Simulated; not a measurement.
Runs of the program on IrPt. Symmetry: R-3m, No. 166, trigonal system. The conventional cell has a = 2.785 Å, b = 2.785 Å, c = 13.499 Å, α = 90.00°, β = 90.00°, γ = 120.00°. Around Pt (site symmetry -3m) lie 6 Ir at 2.77 Å and 6 Pt at 2.78 Å. Ir (site symmetry -3m) is surrounded by 6 Pt at 2.77 Å and 6 Ir at 2.78 Å. The cell comes from a database or a generator and needn't be the stable form of this composition.

```csv
task,potentials or basis,cell,cutoff (eV),basis error allowed,pressure (GPa)
band structure,"all-electron LAPW, non-relativistic",as given,271,0.001 eV/atom,22.3
band structure,all-electron PAW datasets made for the crystal,as given,260,-,-11.8
single point,"all-electron LAPW, scalar-relativistic",strain_z = 0,271,0.001 eV/atom,-11.8
band structure,"all-electron LAPW, scalar-relativistic",as given,271,0.001 eV/atom,-11.8
band structure,"all-electron LAPW, inner shells corrected to Dirac's equation",as given,271,0.001 eV/atom,(a)
```

Alike in all rows: level PBEsol; no spin polarisation; k mesh 11 × 11 × 11; smearing fermi-dirac 0.05 eV.

Estimate the missing entries.

(a) -11.6.

Caveats: relativity is left out, which matters for the heavier elements (some runs).

The runs don't all hold the same shells in valence.

Wall time of the runs with 2 atoms in the input: PBEsol band structure (4 runs), 1.7 to 3.9 min each; PBEsol single point, 3.7 min. They ran on one thread of Intel Xeon at 2.5 GHz (Skylake/Cascade Lake). The times give a sense of scale, and aren't a controlled comparison. The hosts were shared with other jobs. The program was a development build.
